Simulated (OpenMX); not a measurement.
**BaO: single point with PBE**

The system is BaO.

```
CELL_PARAMETERS angstrom
3.81863 0.00000 0.00000
-1.90932 3.30703 0.00000
0.00000 0.00000 6.65420
ATOMIC_POSITIONS crystal
Ba 0.66667 0.33333 0.75000
Ba 0.33333 0.66667 0.25000
O 0.00000 0.00000 0.00000
O 0.00000 0.00000 0.50000
```

The cell comes from a database or a generator and needn't be the stable form of this composition.

* Program: OpenMX 3.8.5
* Task: single point
* Functional: PBE
* Potentials or basis: OpenMX 2013 PBE set, Ba10.0-s3p2d2, O6.0-s2p2d1, grid cutoff 400 Ry
* k mesh: 9 × 9 × 5
* Occupations: fermi-dirac, width 0.05 eV
* Spin: no spin polarisation
* Mixing scheme: rmm-diisk
* SCF threshold: 1e-08 Ha
* Solver: band
* Max SCF cycles: 100

```json
{
 "Pressure": "2.0 GPa",
 "Largest force": "0.005 eV/Å",
 "Band gap on the k mesh": "1.81 eV, indirect (least direct gap 2.07 eV)",
 "Mulliken charges": "Ba +0.59; O -0.59 e"
}
```

Forces on the atoms (eV/Å):
```
Ba  -0.004  0.003  0.000
Ba   0.004 -0.003  0.000
O    0.000  0.000  0.000
O    0.000  0.000  0.000
```

Levels at points of the mesh, in eV from the valence-band top:
```tsv
k point	band 14	band 15	band 16	band 17	band 18	band 19
(0.00, 0.00, 0.00)	-1.14	-1.14	0.00	2.83	3.54	3.89
```

It took 5.8 min on 1 thread of Arm Neoverse V1 (shared host), peak memory 1.9 GiB.

Caveat: Mulliken charges move with the basis; spin-orbit coupling is left out, which moves the levels of the heavy elements; an odd mesh through Γ misses points on the zone boundary, where band edges often lie; the basis of atomic orbitals isn't converged, which shifts pressures, moduli and gaps. As with any semilocal functional, this PBE gap is likely too small.
